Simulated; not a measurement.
Theory: DFT PBE, scalar-relativistic, plane waves, PAW. All cells share a 420 eV cutoff and Γ-centred k meshes spaced at most about 0.3 Å⁻¹ (about 0.25 or finer for metals, 2π included). No spin polarisation.

These are static total energies at zero pressure.

Question: Order these relaxed structures of TiB by energy, lowest first, with the energy over the lowest of them.
1.

```cif
data_structure
_symmetry_space_group_name_H-M 'P4/mmm'
_symmetry_Int_Tables_number 123
_cell_length_a 3.0023
_cell_length_b 3.0023
_cell_length_c 4.8776
_cell_angle_alpha 90.000
_cell_angle_beta 90.000
_cell_angle_gamma 90.000
_cell_volume 43.97
loop_
_atom_site_label
_atom_site_type_symbol
_atom_site_symmetry_multiplicity
_atom_site_Wyckoff_symbol
_atom_site_fract_x
_atom_site_fract_y
_atom_site_fract_z
_atom_site_occupancy
Ti1 Ti 1 c 0.50000 0.50000 0.00000 1
Ti2 Ti 1 d 0.50000 0.50000 0.50000 1
B1 B 2 g 0.00000 0.00000 0.81633 1
```

2.

```cif
data_structure
_symmetry_space_group_name_H-M 'P6/mmm'
_symmetry_Int_Tables_number 191
_cell_length_a 3.0048
_cell_length_b 3.0048
_cell_length_c 5.8923
_cell_angle_alpha 90.000
_cell_angle_beta 90.000
_cell_angle_gamma 120.000
_cell_volume 46.07
loop_
_atom_site_label
_atom_site_type_symbol
_atom_site_symmetry_multiplicity
_atom_site_Wyckoff_symbol
_atom_site_fract_x
_atom_site_fract_y
_atom_site_fract_z
_atom_site_occupancy
Ti1 Ti 2 e 0.00000 0.00000 0.76270 1
B1 B 2 d 0.33333 0.66667 0.50000 1
```

Answer: 2 (0 meV/atom), 1 (490 meV/atom). Forms: cell 2 P6/mmm; cell 1 P4/mmm. Counting B atoms around Ti (those within 1.25 times the shortest such distance or 1.15 times the sum of covalent radii, 1.27 where that leaves under three): cell 2 has Ti 6; cell 1 has Ti 8. Cell 2 holds B–B nets (shortest 1.73 Å); cell 1 holds B–B pairs (shortest 1.79 Å). Both come from invented guesses. The lowest form computed isn't among them: it has the FeB type, space group Pnma (No. 62), 10.7 Å³/atom, is reached from a cell as deposited in COD and lies 154 meV/atom below the best shown.

Cells relaxed within their symmetry can be saddle points. Some types were kept out of the candidates beforehand, so the set may lack a known form.
